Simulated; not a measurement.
**InP: the effect of functional**

Crystal: InP.

```
CELL_PARAMETERS angstrom
0.00000 2.82314 2.82314
2.82314 0.00000 2.82314
2.82314 2.82314 0.00000
ATOMIC_POSITIONS crystal
In 0.00000 0.00000 0.00000
P 0.50000 0.50000 0.50000
```

Measurements of this composition are mostly on another form, of space group No. 216.

The cell isn't the ideal one: volume scaled by 1.06.

Alike in all runs:

```yaml
Program: an electronic-structure code
Task: single point
Potentials_or_basis: all-electron LAPW, scalar-relativistic
Basis_error_allowed: 0.001 eV/atom
k_mesh: 8 × 8 × 8
Occupations: fermi-dirac, width 0.05 eV
Spin: no spin polarisation
```

```csv
functional,cutoff,pressure (GPa)
LDA,187 eV (chosen from the basis error),?
PBEsol,186 eV (chosen from the basis error),-6.7
r2SCAN,186 eV (chosen from the basis error),-5.8
```

Question: What does the run with functional LDA give?

Answer: Pressure -8.2 GPa.

Runs at the PBE level aren't shown here.

Wall-clock times with 2 atoms in the input: LDA single point, 10 s; r2SCAN single point, 11 s; PBEsol single point, 12 s. They ran on one thread of AMD EPYC 7R43 (Zen 3). This isn't a like-for-like benchmark. The hosts were shared, so the times are rough. The program was a development build.
